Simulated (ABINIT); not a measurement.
The system is BaF2 (Frankdicksonite).

```
CELL_PARAMETERS angstrom
0.00000 3.10005 3.10005
3.10005 0.00000 3.10005
3.10005 3.10005 0.00000
ATOMIC_POSITIONS crystal
Ba 0.00000 0.00000 0.00000
F 0.75000 0.75000 0.75000
F 0.25000 0.25000 0.25000
```

Base run:

- Program: ABINIT 10.8.3 (patched build)
- Functional: PBE
- Potentials or basis: PseudoDojo NC SR PBE v0.4.1 standard
- Cutoff: 1143 eV
- k mesh: 8 × 8 × 8
- Occupations: fermi-dirac, width 0.05 eV
- Spin: no spin polarisation

Its results: band gap on the k mesh 6.81 eV, indirect (least direct gap 6.90 eV); pressure 1.7 GPa.

**Question.** The run is repeated on the same cell with these changes: potentials or basis from PseudoDojo NC SR PBE v0.4.1 standard to JTH PAW PBE v2.0; cutoff from 1143 eV to 626 eV; k mesh from 8 × 8 × 8 to 10 × 10 × 10. What comes out?

**Answer.** Band gap on the k mesh 6.77 eV, indirect (least direct gap 6.85 eV); pressure 2.1 GPa.

Caveats: spin-orbit coupling is left out, which moves the levels of the heavy elements; this release of the barium file is off (some runs); this set's barium file shifts pressures by 1.5 GPa and gaps by 0.1 eV against other sets (some runs).

Wall times with 3 atoms in the input: PBE single point, 50 s; PBE band structure, 5.1 min. They ran on one thread of Arm Neoverse V2. Launch command: `abinit run.abi > log 2>&1`. This isn't a like-for-like benchmark. The hosts were shared with other jobs, which can slow a run.
